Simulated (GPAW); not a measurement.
# Ag2O (Pn-3m) in GPAW: settings compared

Aim: see how the results for Ag2O move with the level of theory and the settings. Levels: revPBE, BLYP. Tasks: relaxation of cell and atoms.

All numbers are computed with GPAW 26.7.0; they aren't measurements. Logs are shortened: lines on timing, memory, paths and dates and some standing lists are left out, and cuts for length are marked. The log counts tension as positive stress, the text compression.

### Step 1. Starting point

The structure is cubic, space group Pn-3m (No. 224). The conventional cell has a = 4.718 Å, b = 4.718 Å, c = 4.718 Å, α = 90.00°, β = 90.00°, γ = 90.00°. Around Ag (site symmetry -3m) lie 2 O at 2.04 Å. Around O (site symmetry -43m) lie 4 Ag at 2.04 Å.

### Step 2. Relaxation of cell and atoms, revPBE

File run.py:

```python
from ase.filters import FrechetCellFilter
from ase.io import read, write
from ase.optimize import BFGS
from gpaw import GPAW, PW

atoms = read('Ag2O.xyz')

calc = GPAW(mode=PW(800),
            xc='revPBE',
            kpts={'size': (5, 5, 5), 'gamma': True},
            occupations={'name': 'fermi-dirac', 'width': 0.05},
            nbands=66,
            convergence={'density': 1e-05, 'forces': 0.0001},
            maxiter=150,
            txt='gpaw.txt')
atoms.calc = calc
opt = BFGS(FrechetCellFilter(atoms), trajectory='relax.traj', logfile='-')
done = opt.run(fmax=0.02, steps=60)
calc.write('gs.gpw')
write('result.traj', atoms)
print('Converged:', done)
print('Cell:', atoms.cell.cellpar().round(4))
print('Volume:', round(atoms.get_volume(), 4))
print(atoms.get_scaled_positions().round(5))
```

File Ag2O.xyz:

```xyz
6
Lattice="4.7180000000 0.0000000000 0.0000000000 0.0000000000 4.7180000000 0.0000000000 0.0000000000 0.0000000000 4.7180000000" Properties=species:S:1:pos:R:3 pbc="T T T"
Ag     3.5385000000      1.1795000000      3.5385000000
Ag     3.5385000000      3.5385000000      1.1795000000
Ag     1.1795000000      3.5385000000      3.5385000000
Ag     1.1795000000      1.1795000000      1.1795000000
O      2.3590000000      2.3590000000      2.3590000000
O      0.0000000000      0.0000000000      0.0000000000
```

Potentials or basis: the program's PAW data sets (release 1.2.1) made for this functional, pw.

Started as:

```sh
$ OMP_NUM_THREADS=1 python run.py
```

gpaw.txt:

```text
__  _  _
 | _ |_)|_||  |
 |__||  | ||/\| - 26.7.0

Input parameters:
  mode=PW(ecut=800.0),
  convergence={'density': 1e-05, 'forces': 0.0001},
  kpts=MonkhorstPack(size=(5, 5, 5), gamma=True),
  maxiter=150,
  nbands=66,
  occupations=Occupations(name='fermi-dirac', width=0.05),
  xc=XC(name='revPBE')

Diagonalizing LCAO Hamiltonian
Converting LCAO to pw mode
    .-----------.
   /|           |
  / | Ag        |
 *  |           |
 |  |      Ag   |
 |  |    O  Ag  |
 |  .-----------.
 | / Ag        /
 |/           /
 O-----------*

Atoms  # Å, Bohr magnetons
|   | symbol |        x |        y |        z |    initial magnetic moments |
|---|--------|----------|----------|----------|-----------------------------|
| 0 |     Ag | 3.538500 | 1.179500 | 3.538500 | ( 0.0000,  0.0000,  0.0000) |
| 1 |     Ag | 3.538500 | 3.538500 | 1.179500 | ( 0.0000,  0.0000,  0.0000) |
| 2 |     Ag | 1.179500 | 3.538500 | 3.538500 | ( 0.0000,  0.0000,  0.0000) |
| 3 |     Ag | 1.179500 | 1.179500 | 1.179500 | ( 0.0000,  0.0000,  0.0000) |
| 4 |      O | 2.359000 | 2.359000 | 2.359000 | ( 0.0000,  0.0000,  0.0000) |
| 5 |      O | 0.000000 | 0.000000 | 0.000000 | ( 0.0000,  0.0000,  0.0000) |

Unit cell  # Å
| periodic |        x |        y |        z |  lengths |    angles |
|----------|----------|----------|----------|----------|-----------|
|      yes | 4.718000 | 0.000000 | 0.000000 | 4.718000 | 90.000000 |
|      yes | 0.000000 | 4.718000 | 0.000000 | 4.718000 | 90.000000 |
|      yes | 0.000000 | 0.000000 | 4.718000 | 4.718000 | 90.000000 |
[... 241 lines left out ...]
             Ag
                 Ag
               O
                   Ag
           Ag

       O

Atoms  # Å, Bohr magnetons
|   | symbol |         x |         y |         z |    initial magnetic moments |
|---|--------|-----------|-----------|-----------|-----------------------------|
| 0 |     Ag |  3.545680 |  1.181893 |  3.545680 | ( 0.0000,  0.0000,  0.0000) |
| 1 |     Ag |  3.545680 |  3.545680 |  1.181893 | ( 0.0000,  0.0000,  0.0000) |
| 2 |     Ag |  1.181893 |  3.545680 |  3.545680 | ( 0.0000,  0.0000,  0.0000) |
| 3 |     Ag |  1.181893 |  1.181893 |  1.181893 | ( 0.0000,  0.0000,  0.0000) |
| 4 |      O |  2.363787 |  2.363787 |  2.363787 | ( 0.0000,  0.0000,  0.0000) |
| 5 |      O | -0.000000 | -0.000000 | -0.000000 | ( 0.0000,  0.0000,  0.0000) |

Unit cell  # Å
| periodic |         x |         y |         z |  lengths |    angles |
|----------|-----------|-----------|-----------|----------|-----------|
|      yes |  4.727573 | -0.000000 | -0.000000 | 4.727573 | 90.000000 |
|      yes | -0.000000 |  4.727573 | -0.000000 | 4.727573 | 90.000000 |
|      yes | -0.000000 | -0.000000 |  4.727573 | 4.727573 | 90.000000 |

Number of symmetries: 24
Symmetry operations  # r_c * U_cc + t_c -> r_c
|    | kind |            matrix            |
|----|------|------------------------------|
|  0 |  E   |  1, 0, 0,  0, 1, 0,  0, 0, 1 |
|  1 |  σ   |  1, 0, 0,  0, 0, 1,  0, 1, 0 |
|  2 |  σ   |  1, 0, 0,  0, 0,-1,  0,-1, 0 |
|  3 |  C2  |  1, 0, 0,  0,-1, 0,  0, 0,-1 |
|  4 |  σ   |  0, 1, 0,  1, 0, 0,  0, 0, 1 |
|  5 |  C3  |  0, 1, 0,  0, 0, 1,  1, 0, 0 |
|  6 |  C3  |  0, 1, 0,  0, 0,-1, -1, 0, 0 |
|  7 |  S4  |  0, 1, 0, -1, 0, 0,  0, 0,-1 |
|  8 |  C3  |  0, 0, 1,  1, 0, 0,  0, 1, 0 |
|  9 |  σ   |  0, 0, 1,  0, 1, 0,  1, 0, 0 |
| 10 |  S4  |  0, 0, 1,  0,-1, 0, -1, 0, 0 |
| 11 |  C3  |  0, 0, 1, -1, 0, 0,  0,-1, 0 |
| 12 |  C3  |  0, 0,-1,  1, 0, 0,  0,-1, 0 |
| 13 |  σ   |  0, 0,-1,  0, 1, 0, -1, 0, 0 |
[... 220 lines left out ...]
             Ag
                 Ag
               O
                   Ag
           Ag

       O

Atoms  # Å, Bohr magnetons
|   | symbol |        x |         y |         z |    initial magnetic moments |
|---|--------|----------|-----------|-----------|-----------------------------|
| 0 |     Ag | 3.641673 |  1.213890 |  3.641673 | ( 0.0000,  0.0000,  0.0000) |
| 1 |     Ag | 3.641673 |  3.641673 |  1.213890 | ( 0.0000,  0.0000,  0.0000) |
| 2 |     Ag | 1.213890 |  3.641673 |  3.641673 | ( 0.0000,  0.0000,  0.0000) |
| 3 |     Ag | 1.213890 |  1.213890 |  1.213890 | ( 0.0000,  0.0000,  0.0000) |
| 4 |      O | 2.427782 |  2.427782 |  2.427782 | ( 0.0000,  0.0000,  0.0000) |
| 5 |      O | 0.000000 | -0.000000 | -0.000000 | ( 0.0000,  0.0000,  0.0000) |

Unit cell  # Å
| periodic |        x |        y |        z |  lengths |    angles |
|----------|----------|----------|----------|----------|-----------|
|      yes | 4.855563 | 0.000000 | 0.000000 | 4.855563 | 90.000000 |
|      yes | 0.000000 | 4.855563 | 0.000000 | 4.855563 | 90.000000 |
|      yes | 0.000000 | 0.000000 | 4.855563 | 4.855563 | 90.000000 |
[... 241 lines left out ...]
             Ag
                 Ag
               O
                   Ag
           Ag

       O

Atoms  # Å, Bohr magnetons
|   | symbol |        x |         y |         z |    initial magnetic moments |
|---|--------|----------|-----------|-----------|-----------------------------|
| 0 |     Ag | 3.654985 |  1.218328 |  3.654985 | ( 0.0000,  0.0000,  0.0000) |
| 1 |     Ag | 3.654985 |  3.654985 |  1.218328 | ( 0.0000,  0.0000,  0.0000) |
| 2 |     Ag | 1.218328 |  3.654985 |  3.654985 | ( 0.0000,  0.0000,  0.0000) |
| 3 |     Ag | 1.218328 |  1.218328 |  1.218328 | ( 0.0000,  0.0000,  0.0000) |
| 4 |      O | 2.436656 |  2.436656 |  2.436656 | ( 0.0000,  0.0000,  0.0000) |
| 5 |      O | 0.000000 | -0.000000 | -0.000000 | ( 0.0000,  0.0000,  0.0000) |

Unit cell  # Å
| periodic |        x |        y |        z |  lengths |    angles |
|----------|----------|----------|----------|----------|-----------|
|      yes | 4.873312 | 0.000000 | 0.000000 | 4.873312 | 90.000000 |
|      yes | 0.000000 | 4.873312 | 0.000000 | 4.873312 | 90.000000 |
|      yes | 0.000000 | 0.000000 | 4.873312 | 4.873312 | 90.000000 |
[... 161 lines left out ...]
SCF iterations
|iter     | |      energy | eigst |  dens |force |
|---------|-|-------------|-------|-------|------|
|iter:   1| |  -20.348897 | -2.04 |       |      |
|iter:   2| |  -20.337427 | -4.17 | -2.06 |      |
|iter:   3| |  -20.310935c| -3.45 | -2.13 |      |
|iter:   4| |  -20.311509c| -5.22 | -2.98 |      |
|iter:   5| |  -20.311921c| -5.22 | -3.25 |      |
|iter:   6| |  -20.311921c| -6.24 | -3.82 |      |
|iter:   7| |  -20.311926c| -7.39 | -4.32 |      |
|iter:   8| |  -20.311927c| -7.55c| -4.61 |      |
|iter:   9| |  -20.311927c| -8.28c| -5.33c|      |
|iter:  10| |  -20.311927c| -8.77c| -5.49c|-3.96 |
|iter:  11| |  -20.311927c| -9.08c| -5.86c|-5.10c|

Converged in 11 steps
Energy contributions relative to reference atoms: (reference = -582500.653537)

Energy contributions:
  Kinetic:          22.587182
  Coulomb:         -28.228305
  Zero:              0.863004
  External:          0.000000
  Xc:              -15.532353
  Entropy:          -0.002908
  Spinorbit:         0.000000
  ----------------------------
  Free energy:     -20.313381
  Extrapolated:    -20.311927
[... 38 lines left out ...]
Forces  # eV/Ang
|        x |        y |        z |
|----------|----------|----------|
| -0.00002 |  0.00002 | -0.00002 |  # Ag   0
| -0.00002 | -0.00002 |  0.00002 |  # Ag   1
|  0.00002 | -0.00002 | -0.00002 |  # Ag   2
|  0.00002 |  0.00002 |  0.00002 |  # Ag   3
|  0.00000 | -0.00000 | -0.00000 |  # O    4
|  0.00000 | -0.00000 |  0.00000 |  # O    5

# Writing to gs.gpw (mode='')
```

stdout:

```text
Step          Energy          fmax
BFGS:    0      -20.070210        0.851342
BFGS:    1      -20.100436        0.791298
BFGS:    2      -20.309411        0.095095
BFGS:    3      -20.313381        0.012987
Converged: True
Cell: [ 4.8733  4.8733  4.8733 90.     90.     90.    ]
Volume: 115.7371
[[0.75 0.25 0.75]
 [0.75 0.75 0.25]
 [0.25 0.75 0.75]
 [0.25 0.25 0.25]
 [0.5  0.5  0.5 ]
 [0.   0.   0.  ]]
```

Wall time 3.6 min (1 thread of Arm Neoverse V2, shared host); peak memory 0.37 GiB.

What came out:

```
Free energy                            : -20.3134 eV
Relaxed volume                         : 19.29 Å³/atom
Relaxed cell                           : a = 4.873 Å, b = 4.873 Å, c = 4.873 Å, α = 90.00°, β = 90.00°, γ = 90.00°
Space group after relaxing (to 0.05 Å) : Pn-3m (No. 224)
Energy gained by relaxing              : 40.5 meV/atom
Ionic steps                            : 4
Pressure after relaxing                : 0.1 GPa
Band gap on the k mesh                 : none (metal or under the smearing width)
```

The path:
| step | energy change (eV) | largest force (eV/Å) | pressure (GPa) | volume (Å³) |
| --- | --- | --- | --- | --- |
| 1 | 0.0000 | 0.0000 | 7.79 | 105.02 |
| 2 | -0.0302 | 0.0000 | 7.20 | 105.66 |
| 3 | -0.2390 | 0.0000 | 0.80 | 114.48 |
| 4 | -0.2429 | 0.0000 | 0.11 | 115.74 |

Final structure:
```
CELL_PARAMETERS angstrom
4.87331 0.00000 0.00000
0.00000 4.87331 0.00000
0.00000 0.00000 4.87331
ATOMIC_POSITIONS crystal
Ag 0.75000 0.25000 0.75000
Ag 0.75000 0.75000 0.25000
Ag 0.25000 0.75000 0.75000
Ag 0.25000 0.25000 0.25000
O 0.50000 0.50000 0.50000
O 0.00000 0.00000 0.00000
```

Levels at points of the mesh, in eV from the Fermi level:
```
           k point  band 38  band 39  band 40  band 41  band 42  band 43
(0.00, 0.00, 0.00)    -0.14    -0.07    -0.07    -0.07     2.32     2.32
```

Caveat: the real-space grid changes only in steps as the cell moves.

### Step 3. Relaxation of cell and atoms, BLYP

run.py: that of step 2 with these lines changed.

```diff
@@ -3,8 +3,10 @@
 from ase.optimize import BFGS
-from gpaw import GPAW, PW
+from gpaw import GPAW, PW, setup_paths
 
-atoms = read('Ag2O.xyz')
+setup_paths.insert(0, '.')
+
+atoms = read('POSCAR')
 
 calc = GPAW(mode=PW(800),
-            xc='revPBE',
+            xc='BLYP',
             kpts={'size': (5, 5, 5), 'gamma': True},
@@ -13,2 +15,3 @@
             convergence={'density': 1e-05, 'forces': 0.0001},
+            eigensolver='davidson',
             maxiter=150,
```

File POSCAR:

```
Ag2O
1.0
    4.7180000000      0.0000000000      0.0000000000
    0.0000000000      4.7180000000      0.0000000000
    0.0000000000      0.0000000000      4.7180000000
Ag O
4 2
Direct
    0.7500000000      0.2500000000      0.7500000000
    0.7500000000      0.7500000000      0.2500000000
    0.2500000000      0.7500000000      0.7500000000
    0.2500000000      0.2500000000      0.2500000000
    0.5000000000      0.5000000000      0.5000000000
    0.0000000000      0.0000000000      0.0000000000
```

Potentials or basis: PAW data sets generated in the run's folder for this functional, pw.

Started as:

```sh
$ gpaw-setup -f BLYP Ag O
$ OMP_NUM_THREADS=1 python run.py
```

It took 3.2 min on 1 thread of Arm Neoverse V2, shared host; peak memory 0.36 GiB.

It converged, with:

```yaml
Free_energy: -20.2596 eV
Relaxed_volume: 19.53 Å³/atom
Relaxed_cell: a = 4.893 Å, b = 4.893 Å, c = 4.893 Å, α = 90.00°, β = 90.00°, γ = 90.00°
Space_group_after_relaxing_to_0.05_Å: Pn-3m (No. 224)
Energy_gained_by_relaxing: 52.3 meV/atom
Ionic_steps: 4
Pressure_after_relaxing: 0.1 GPa
Band_gap_on_the_k_mesh: none (metal or under the smearing width)
```

The path:
| step | energy change (eV) | largest force (eV/Å) | pressure (GPa) | volume (Å³) |
| --- | --- | --- | --- | --- |
| 1 | 0.0000 | 0.0000 | 8.91 | 105.02 |
| 2 | -0.0395 | 0.0000 | 8.21 | 105.75 |
| 3 | -0.3081 | 0.0000 | 0.96 | 115.65 |
| 4 | -0.3138 | 0.0000 | 0.14 | 117.17 |

Final structure:
```cif
data_structure
_symmetry_space_group_name_H-M 'P 1'
_symmetry_Int_Tables_number 1
_cell_length_a 4.8934
_cell_length_b 4.8934
_cell_length_c 4.8934
_cell_angle_alpha 90.000
_cell_angle_beta 90.000
_cell_angle_gamma 90.000
_cell_volume 117.17
loop_
_atom_site_label
_atom_site_type_symbol
_atom_site_fract_x
_atom_site_fract_y
_atom_site_fract_z
_atom_site_occupancy
Ag1 Ag 0.75000 0.25000 0.75000 1
Ag2 Ag 0.75000 0.75000 0.25000 1
Ag3 Ag 0.25000 0.75000 0.75000 1
Ag4 Ag 0.25000 0.25000 0.25000 1
O1 O 0.50000 0.50000 0.50000 1
O2 O 0.00000 0.00000 0.00000 1
```

Levels at points of the mesh, in eV from the Fermi level:
```csv
k point,band 37,band 38,band 39,band 40,band 41,band 42,band 43,band 44
"(0.00, 0.00, 0.00)",-2.45,-0.09,-0.08,-0.08,-0.08,2.44,2.44,6.66
```

Caveat: the real-space grid changes only in steps as the cell moves.
